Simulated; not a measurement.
## Spin–orbit splittings in YbN

```yaml
crystal:
  lattice:
    - [0.00000, 2.39260, 2.39260]
    - [2.39260, 0.00000, 2.39260]
    - [2.39260, 2.39260, 0.00000]
  atoms:
    - { symbol: Yb, position: [0.00000, 0.00000, 0.00000] }
    - { symbol: N, position: [0.50000, 0.50000, 0.50000] }
```

Atom numbers follow the list: Yb1, N2.

The cell is COD entry 9008771, as deposited and not checked against the literature; nothing was relaxed.

Where the f shell is localised, expect the real compound to differ from this run without U.

Levels of theory: DFT, PBE, all-electron LAPW, scalar-relativistic; DFT, PBE, all-electron LAPW, Dirac equation with spin-orbit coupling.

Numerical set-up: a Γ-centred 12×12×12 k mesh, Fermi–Dirac smearing of 0.05 eV, basis error target 0.25 meV/atom, no spin polarisation.

Levels between -4 and 3 eV, each run counted from its own valence-band top where it has a gap, else its Fermi level. Scalar levels are listed once for both spins; with the coupling every spinor state is counted. Levels near the edges of the range can cross them.

Problem. At Γ (0.000, 0.000, 0.000) the scalar-relativistic levels are -1.42 (×3), -0.56, -0.39 (×3), 0.94 (×3). What are they with spin–orbit coupling?

Solution. -2.08 (×4), -1.67 (×2), -1.40 (×2), -0.58 (×4), -0.32 (×2), 0.81 (×4), 0.97 (×2).

Problem. At L (0.500, 0.500, 0.500) the scalar-relativistic levels are -2.27 (×2), -0.56, -0.55 (×2), -0.46 (×2), -0.38 (×2). What are they with spin–orbit coupling?

Solution. -2.34 (×2), -2.31 (×2), -1.70 (×2), -1.67 (×2), -1.65 (×2), -0.36 (×2), -0.32 (×2), -0.29 (×2), -0.24 (×2).

Of two timed runs behind this (inputs of 2 atoms), the shorter needed 35 s of wall time and the longer 6.6 min, on one thread (processor not recorded). The program was a development build.
